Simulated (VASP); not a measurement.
# SiO2 (P3_221) in VASP: settings compared, part 2 of 3

VASP 6.6.1. The steps go on from the part before.

### 3 Band structure, LDA

INCAR reads:

```
SYSTEM = SiO2
ALGO = Fast
EDIFF = 1E-7
ENCUT = 520
GGA = CA
ISIF = 2
ISMEAR = 0
KPAR = 2
LASPH = .True.
LCHARG = .False.
LREAL = .False.
LWAVE = .False.
NBANDS = 34
NELM = 100
PREC = Accurate
SIGMA = 0.02
```

KPOINTS reads:

```
k-points
0
Gamma
  6 6 6
  0 0 0
```

POSCAR reads:

```
SiO2
1.0
    4.9165578074      0.0000000000      0.0000000000
   -2.4582789037      4.2578639604      0.0000000000
    0.0000000000      0.0000000000      5.4316252501
Si O
3 6
Direct
    0.4687982300      0.0000000000      0.6666666667
    0.5312017700      0.5312017700      0.0000000000
    0.0000000000      0.4687982300      0.3333333333
    0.7314397900      0.1445383600      0.4521804000
    0.8554616400      0.5869014300      0.1188470667
    0.4130985700      0.2685602100      0.7855137333
    0.2685602100      0.4130985700      0.2144862667
    0.5869014300      0.8554616400      0.8811529333
    0.1445383600      0.7314397900      0.5478196000
```

KPOINTS_OPT reads:

```
path GMKGALHA,LM,KH
20
line-mode
reciprocal
 0.0000000000  0.0000000000  0.0000000000  G
 0.5000000000  0.0000000000  0.0000000000  M

 0.5000000000  0.0000000000  0.0000000000  M
 0.3333333333  0.3333333333  0.0000000000  K

 0.3333333333  0.3333333333  0.0000000000  K
 0.0000000000  0.0000000000  0.0000000000  G

 0.0000000000  0.0000000000  0.0000000000  G
 0.0000000000  0.0000000000  0.5000000000  A

 0.0000000000  0.0000000000  0.5000000000  A
 0.5000000000  0.0000000000  0.5000000000  L

 0.5000000000  0.0000000000  0.5000000000  L
 0.3333333333  0.3333333333  0.5000000000  H

 0.3333333333  0.3333333333  0.5000000000  H
 0.0000000000  0.0000000000  0.5000000000  A

 0.5000000000  0.0000000000  0.5000000000  L
 0.5000000000  0.0000000000  0.0000000000  M

 0.3333333333  0.3333333333  0.0000000000  K
 0.3333333333  0.3333333333  0.5000000000  H
```

Potentials or basis: VASP PAW LDA potentials, release 64 (Si, O).

Run with:

```sh
cat potpaw_LDA.64/Si/POTCAR potpaw_LDA.64/O/POTCAR > POTCAR
mpirun -np 2 vasp_std > vasp.out
```

OUTCAR:

```text
SYSTEM = SiO2
   EDIFF = 1E-7
   ENCUT = 520
   GGA = CA
   ISIF = 2
   ISMEAR = 0
   LASPH = .True.
   LREAL = .False.
   NELM = 100
   PREC = Accurate

 ion  position               nearest neighbor table
   1  0.469  0.000  0.667-   6 1.61   9 1.61   8 1.62   4 1.62   2 3.06   2 3.06   3 3.06   3 3.06

   2  0.531  0.531  0.000-   5 1.61   8 1.61   7 1.62   6 1.62   3 3.06   3 3.06   1 3.06   1 3.06

   3  0.000  0.469  0.333-   7 1.61   4 1.61   5 1.62   9 1.62   2 3.06   2 3.06   1 3.06   1 3.06

   4  0.731  0.145  0.452-   3 1.61   1 1.62
   5  0.855  0.587  0.119-   2 1.61   3 1.62
   6  0.413  0.269  0.786-   1 1.61   2 1.62
   7  0.269  0.413  0.214-   3 1.61   2 1.62
   8  0.587  0.855  0.881-   2 1.61   1 1.62
   9  0.145  0.731  0.548-   1 1.61   3 1.62

  LATTYP: Found a hexagonal cell.
 ALAT       =     4.9165578074
 C/A-ratio  =     1.1047617994

  Lattice vectors:

 A1 = (   4.9165578074,   0.0000000000,   0.0000000000)
 A2 = (  -2.4582789037,   4.2578639604,   0.0000000000)
 A3 = (   0.0000000000,   0.0000000000,   5.4316252501)

Analysis of symmetry for initial positions (statically):
=====================================================================
 Subroutine PRICEL returns:
 Original cell was already a primitive cell.

 Routine SETGRP: Setting up the symmetry group for a
 hexagonal supercell.

 Subroutine GETGRP returns: Found  6 space group operations
 (whereof  2 operations were pure point group operations)
 out of a pool of 24 trial point group operations.

The static configuration has the point symmetry C_2 .
 The point group associated with its full space group is D_3 .

Analysis of symmetry for dynamics (positions and initial velocities):
=====================================================================
 Subroutine PRICEL returns:
 Original cell was already a primitive cell.

 Routine SETGRP: Setting up the symmetry group for a
 hexagonal supercell.

 Subroutine GETGRP returns: Found  6 space group operations
[... 146 lines left out ...]
   IVDW    =     0    specifies the selected vdW correction
   LEPSILON=     F    determine dielectric tensor
   LRPA    =     F    only Hartree local field effects (RPA)
 non-spin polarized calculation
 RMM-DIIS sequential band-by-band and
 Gauss-broadening in eV      SIGMA  =   0.02
  energy-cutoff  :      520.00
  volume of cell :      113.71
 maximum number of plane-waves:      3080
 NGX is ok and might be reduce to    40
   NGX = 19   NGY = 19   NGZ = 21

 number of electron      48.0000003 magnetization

 Free energy of the ion-electron system (eV)
  ---------------------------------------------------
  ext. energy  EPLUGINS =         0.00000000
  ---------------------------------------------------
  free energy    TOTEN  =       -77.90387129 eV

  energy without entropy =      -77.90387129  energy(sigma->0) =      -77.90387129

 E-fermi :   0.9486     XC(G=0):  -9.7818

 val. band max:        0.8078986528   @ k =   0.3333   0.3333   0.0000
 cond. band min:       6.5152303099   @ k =   0.0000   0.0000   0.0000
 fundamental gap:      5.7073316571
 Fermi energy:         0.9485561133

 k-point     1 :       0.0000    0.0000    0.0000
  band No.  band energies     occupation
      1     -18.3559      2.00000
      2     -16.7928      2.00000
      3     -16.7928      2.00000
      4     -16.1124      2.00000
      5     -16.0825      2.00000
      6     -16.0825      2.00000
[... 877 lines left out ...]
     33      12.5252      0.00000
     34      12.7322      0.00000

 [... further k-points ...]

------------------------ aborting loop because EDIFF is reached ----------------------------------------

  FORCE on cell =-STRESS in cart. coord.  units (eV):
  Direction    XX          YY          ZZ          XY          YZ          ZX
  --------------------------------------------------------------------------------------
  -------------------------------------------------------------------------------------
  Total       -0.8528319     -0.8528319     -1.0493742      0.0000000      0.0000000      0.0000000
  in kB      -12.0168675    -12.0168675    -14.7862571      0.0000000      0.0000000      0.0000000
  external PRESSURE =     -12.9399974 kB  Pullay stress =       0.0000000 kB

 VOLUME and BASIS-vectors are now :
 -----------------------------------------------------------------------------
  energy-cutoff  :      520.00
  volume of cell :      113.71
      direct lattice vectors                 reciprocal lattice vectors
     4.916557807  0.000000000  0.000000000     0.203394334  0.117429773  0.000000000
    -2.458278904  4.257863960  0.000000000     0.000000000  0.234859547  0.000000000
     0.000000000  0.000000000  5.431625250     0.000000000  0.000000000  0.184106958

 POSITION                                       TOTAL-FORCE (eV/Angst)
 -----------------------------------------------------------------------------------
      2.30487      0.00000      3.62108         0.019287      0.000000      0.000000
      1.30584      2.26178      0.00000        -0.009644     -0.016703      0.000000
     -1.15244      1.99608      1.81054        -0.009644      0.016703      0.000000
      3.24085      0.61542      2.45607        -0.017518      0.029130      0.002705
      2.76316      2.49895      0.64553        -0.016469     -0.029736      0.002705
      1.37083      1.14349      4.26662         0.033986      0.000605      0.002705
      0.30488      1.75892      1.16501        -0.016469      0.029736     -0.002705
      0.78257      3.64244      4.78609        -0.017518     -0.029130     -0.002705
     -1.08745      3.11437      2.97555         0.033986     -0.000605     -0.002705
 -----------------------------------------------------------------------------------
    total drift:                               -0.000002     -0.000003      0.000000

  FREE ENERGIE OF THE ION-ELECTRON SYSTEM (eV)
  ---------------------------------------------------
  free  energy   TOTEN  =       -77.9038712892 eV

  energy  without entropy=      -77.9038712892  energy(sigma->0) =      -77.90387129
```

stdout:

```text
POSCAR found type information on POSCAR SiO
 POSCAR found :  2 types and       9 ions
 scaLAPACK will be used
 LDA part: xc-table for (Slater(with rela. corr.)+CA(PZ))
 , standard interpolation
 POSCAR, INCAR and KPOINTS ok, starting setup
 FFT: planning ... GRIDC
 FFT: planning ... GRID_SOFT
 FFT: planning ... GRID
 WAVECAR not read
 entering main loop
 Start KPOINTS_OPT (optional k-point list driver)
k-point batch [1-34\180]
k-point batch [35-68\180]
k-point batch [69-102\180]
k-point batch [103-136\180]
k-point batch [137-170\180]
k-point batch [171-180\180]
```

Run time: 2.8 min. Hardware: 2 MPI ranks of Intel Xeon 6975P-C (Granite Rapids), shared host; peak memory 0.29 GiB.

Results:

```yaml
Free_energy: -77.9039 eV
Pressure: -1.3 GPa
Largest_force: 0.034 eV/Å
Band_gap_on_the_k_mesh: 5.71 eV, indirect (least direct gap 6.03 eV)
Band_gap_along_the_path: 5.71 eV, indirect (least direct gap 6.00 eV)
```

Forces on the atoms (eV/Å):
```
Si   0.019  0.000  0.000
Si  -0.010 -0.017  0.000
Si  -0.010  0.017  0.000
O   -0.018  0.029  0.003
O   -0.016 -0.030  0.003
O    0.034  0.001  0.003
O   -0.016  0.030 -0.003
O   -0.018 -0.029 -0.003
O    0.034 -0.001 -0.003
```

Stress tensor (GPa, compression positive):
```
-1.20  0.00  0.00
 0.00 -1.20  0.00
 0.00  0.00 -1.48
```

Levels at the corners of the path, in eV from the valence-band top:
| point | band 22 | band 23 | band 24 | band 25 | band 26 | band 27 |
| --- | --- | --- | --- | --- | --- | --- |
| Γ | -0.68 | -0.32 | -0.32 | 5.71 | 8.97 | 8.97 |
| M | -0.78 | -0.27 | -0.03 | 7.97 | 8.70 | 9.38 |
| M | -0.78 | -0.27 | -0.03 | 7.97 | 8.70 | 9.38 |
| K | -0.43 | -0.43 | 0.00 | 8.61 | 8.61 | 9.11 |
| K | -0.43 | -0.43 | 0.00 | 8.61 | 8.61 | 9.11 |
| Γ | -0.68 | -0.32 | -0.32 | 5.71 | 8.97 | 8.97 |
| Γ | -0.68 | -0.32 | -0.32 | 5.71 | 8.97 | 8.97 |
| A | -0.21 | -0.21 | -0.09 | 7.65 | 7.65 | 8.66 |
| A | -0.21 | -0.21 | -0.09 | 7.65 | 7.65 | 8.66 |
| L | -0.84 | -0.60 | -0.18 | 8.67 | 9.11 | 9.30 |
| L | -0.84 | -0.60 | -0.18 | 8.67 | 9.11 | 9.30 |
| H | -0.77 | -0.59 | -0.59 | 8.77 | 9.43 | 9.43 |
| H | -0.77 | -0.59 | -0.59 | 8.77 | 9.43 | 9.43 |
| A | -0.21 | -0.21 | -0.09 | 7.65 | 7.65 | 8.66 |
| L | -0.84 | -0.60 | -0.18 | 8.67 | 9.11 | 9.30 |
| M | -0.78 | -0.27 | -0.03 | 7.97 | 8.70 | 9.38 |
| K | -0.43 | -0.43 | 0.00 | 8.61 | 8.61 | 9.11 |
| H | -0.77 | -0.59 | -0.59 | 8.77 | 9.43 | 9.43 |

### 4 Band structure, PBE

INCAR, as its differences from that of step 3:

```diff
@@ -4,3 +4,3 @@
 ENCUT = 520
-GGA = CA
+GGA = PE
 ISIF = 2
```

KPOINTS is that of step 3.

POSCAR is that of step 3.

KPOINTS_OPT is that of step 3.

Potentials or basis: VASP PAW PBE potentials, release 64 (Si, O).

Run with:

```sh
cat potpaw_PBE.64/Si/POTCAR potpaw_PBE.64/O/POTCAR > POTCAR
mpirun -np 2 vasp_std > vasp.out
```

OUTCAR:

```text
SYSTEM = SiO2
   EDIFF = 1E-7
   ENCUT = 520
   GGA = PE
   ISIF = 2
   ISMEAR = 0
   LASPH = .True.
   LREAL = .False.
   NELM = 100
   PREC = Accurate

 ion  position               nearest neighbor table
   1  0.469  0.000  0.667-   6 1.61   9 1.61   8 1.62   4 1.62   2 3.06   2 3.06   3 3.06   3 3.06

   2  0.531  0.531  0.000-   5 1.61   8 1.61   7 1.62   6 1.62   3 3.06   3 3.06   1 3.06   1 3.06

   3  0.000  0.469  0.333-   7 1.61   4 1.61   5 1.62   9 1.62   2 3.06   2 3.06   1 3.06   1 3.06

   4  0.731  0.145  0.452-   3 1.61   1 1.62
   5  0.855  0.587  0.119-   2 1.61   3 1.62
   6  0.413  0.269  0.786-   1 1.61   2 1.62
   7  0.269  0.413  0.214-   3 1.61   2 1.62
   8  0.587  0.855  0.881-   2 1.61   1 1.62
   9  0.145  0.731  0.548-   1 1.61   3 1.62

  LATTYP: Found a hexagonal cell.
 ALAT       =     4.9165578074
 C/A-ratio  =     1.1047617994

  Lattice vectors:

 A1 = (   4.9165578074,   0.0000000000,   0.0000000000)
 A2 = (  -2.4582789037,   4.2578639604,   0.0000000000)
 A3 = (   0.0000000000,   0.0000000000,   5.4316252501)

Analysis of symmetry for initial positions (statically):
[... 203 lines left out ...]
      3     -16.8374      2.00000
      4     -16.1852      2.00000
      5     -16.1588      2.00000
      6     -16.1588      2.00000
[... 877 lines left out ...]
     33      13.0915      0.00000
     34      13.2902      0.00000

 [... further k-points ...]

------------------------ aborting loop because EDIFF is reached ----------------------------------------

  FORCE on cell =-STRESS in cart. coord.  units (eV):
  Direction    XX          YY          ZZ          XY          YZ          ZX
  --------------------------------------------------------------------------------------
  -------------------------------------------------------------------------------------
  Total        4.0989942      4.0989942      3.9862216     -0.0000000      0.0000000      0.0000000
  in kB       57.7570699     57.7570699     56.1680432     -0.0000000      0.0000000      0.0000000
  external PRESSURE =      57.2273943 kB  Pullay stress =       0.0000000 kB

 VOLUME and BASIS-vectors are now :
 -----------------------------------------------------------------------------
  energy-cutoff  :      520.00
  volume of cell :      113.71
      direct lattice vectors                 reciprocal lattice vectors
     4.916557807  0.000000000  0.000000000     0.203394334  0.117429773  0.000000000
    -2.458278904  4.257863960  0.000000000     0.000000000  0.234859547  0.000000000
     0.000000000  0.000000000  5.431625250     0.000000000  0.000000000  0.184106958

 POSITION                                       TOTAL-FORCE (eV/Angst)
 -----------------------------------------------------------------------------------
      2.30487      0.00000      3.62108         0.035998     -0.000000     -0.000000
      1.30584      2.26178      0.00000        -0.017999     -0.031175     -0.000000
     -1.15244      1.99608      1.81054        -0.017999      0.031175     -0.000000
      3.24085      0.61542      2.45607         0.127080     -0.204347     -0.142490
      2.76316      2.49895      0.64553         0.113429      0.212228     -0.142490
      1.37083      1.14349      4.26662        -0.240509     -0.007881     -0.142490
      0.30488      1.75892      1.16501         0.113429     -0.212228      0.142490
      0.78257      3.64244      4.78609         0.127080      0.204347      0.142490
     -1.08745      3.11437      2.97555        -0.240509      0.007881      0.142490
 -----------------------------------------------------------------------------------
    total drift:                               -0.000004     -0.000006      0.000000

  FREE ENERGIE OF THE ION-ELECTRON SYSTEM (eV)
  ---------------------------------------------------
  free  energy   TOTEN  =       -71.0619941151 eV

  energy  without entropy=      -71.0619941151  energy(sigma->0) =      -71.06199412
```

Wall time 2.2 min (2 MPI ranks of Intel Xeon 6975P-C (Granite Rapids), shared host); peak memory 0.33 GiB.

Results:

* Free energy: -71.0620 eV
* Pressure: 5.7 GPa
* Largest force: 0.280 eV/Å
* Band gap on the k mesh: 5.95 eV, indirect (least direct gap 6.25 eV)
* Band gap along the path: 5.95 eV, indirect (least direct gap 6.23 eV)

Forces in eV/Å, atoms in the order of the input:
```
Si   0.036  0.000  0.000
Si  -0.018 -0.031  0.000
Si  -0.018  0.031  0.000
O    0.127 -0.204 -0.142
O    0.113  0.212 -0.142
O   -0.241 -0.008 -0.142
O    0.113 -0.212  0.142
O    0.127  0.204  0.142
O   -0.241  0.008  0.142
```

Levels at the corners of the path, in eV from the valence-band top:
```csv
point,band 20,band 21,band 22,band 23,band 24,band 25,band 26,band 27,band 28,band 29
Γ,-1.00,-1.00,-0.68,-0.31,-0.31,5.95,9.28,9.28,9.72,9.72
M,-1.10,-1.02,-0.77,-0.27,-0.03,8.21,8.96,9.64,9.69,10.52
M,-1.10,-1.02,-0.77,-0.27,-0.03,8.21,8.96,9.64,9.69,10.52
K,-1.21,-1.21,-0.43,-0.43,0.00,8.87,8.87,9.37,10.36,10.51
K,-1.21,-1.21,-0.43,-0.43,0.00,8.87,8.87,9.37,10.36,10.51
Γ,-1.00,-1.00,-0.68,-0.31,-0.31,5.95,9.28,9.28,9.72,9.72
Γ,-1.00,-1.00,-0.68,-0.31,-0.31,5.95,9.28,9.28,9.72,9.72
A,-1.52,-1.19,-0.21,-0.21,-0.09,7.90,7.90,9.03,9.68,9.68
A,-1.52,-1.19,-0.21,-0.21,-0.09,7.90,7.90,9.03,9.68,9.68
L,-1.14,-0.87,-0.83,-0.59,-0.18,8.82,9.32,9.64,9.81,10.18
L,-1.14,-0.87,-0.83,-0.59,-0.18,8.82,9.32,9.64,9.81,10.18
H,-0.93,-0.93,-0.76,-0.57,-0.57,8.90,9.75,9.75,10.05,10.05
H,-0.93,-0.93,-0.76,-0.57,-0.57,8.90,9.75,9.75,10.05,10.05
A,-1.52,-1.19,-0.21,-0.21,-0.09,7.90,7.90,9.03,9.68,9.68
L,-1.14,-0.87,-0.83,-0.59,-0.18,8.82,9.32,9.64,9.81,10.18
M,-1.10,-1.02,-0.77,-0.27,-0.03,8.21,8.96,9.64,9.69,10.52
K,-1.21,-1.21,-0.43,-0.43,0.00,8.87,8.87,9.37,10.36,10.51
H,-0.93,-0.93,-0.76,-0.57,-0.57,8.90,9.75,9.75,10.05,10.05
```

A hybrid or GW would open this gap; PBE tends to underestimate it.

(Part 2 of 3 ends here.)
